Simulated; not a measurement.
# CaMg₂Bi₂: a prediction, then the measurements

Method: DFT PBE, scalar-relativistic, plane waves, PAW.

Settings: cutoff 420 eV, Γ-centred mesh 9×9×6 on the computed 5-atom cell, Gaussian smearing of 0.02 eV; no spin polarisation.

Relaxed structure, symmetry kept:

```cif
data_structure
_symmetry_space_group_name_H-M 'P-3m1'
_symmetry_Int_Tables_number 164
_cell_length_a 4.7899
_cell_length_b 4.7899
_cell_length_c 7.7307
_cell_angle_alpha 90.000
_cell_angle_beta 90.000
_cell_angle_gamma 120.000
_cell_volume 153.60
loop_
_atom_site_label
_atom_site_type_symbol
_atom_site_symmetry_multiplicity
_atom_site_Wyckoff_symbol
_atom_site_fract_x
_atom_site_fract_y
_atom_site_fract_z
_atom_site_occupancy
Ca1 Ca 1 a 0.00000 0.00000 0.00000 1
Mg1 Mg 2 d 0.33333 0.66667 0.62797 1
Bi1 Bi 2 d 0.33333 0.66667 0.23950 1
```

| Property | Result |
| --- | --- |
| Space group | P-3m1 (No. 164) |
| Volume per atom | 30.72 Å³ |
| Formation energy from the elements' standard states (uncorrected) | -0.557 eV/atom |
| Kohn–Sham band gap | 0.44 eV |
| Löwdin character of the top 1 eV of the valence band | Bi 6p 91 %, unprojected 8 % |
| Bader charges (e) | Ca (1 in the cell) 1.36, Mg (2 in the cell) 1.42, Bi (2 in the cell) -2.10 |

Spin-orbit coupling is left out, which matters for the bands of heavy elements.

**The experiment to reproduce.**

From “Thermoelectric transport properties of CaMg2Bi2, EuMg2Bi2, and YbMg2Bi2”, 2012, arxiv:1201.2561, for a powder of CaMg2Bi2 at 300 K: lattice constant a 4.7326 ± 0.0001 Å; lattice constant c 7.678 ± 0.0002 Å.

Against the measured lattice constant a of CaMg2Bi2, 4.7326 Å (300 K; powder; the paper above), the calculated 4.790 Å is off by +1.2 %. Against the measured lattice constant c of CaMg2Bi2, 7.678 Å (300 K; powder; the paper above), the calculated 7.731 Å is off by +0.7 %. The calculation is for 0 K without zero-point motion.

Cost: 1 run of about 2 core-minutes, on Arm Neoverse V1 (shared hosts).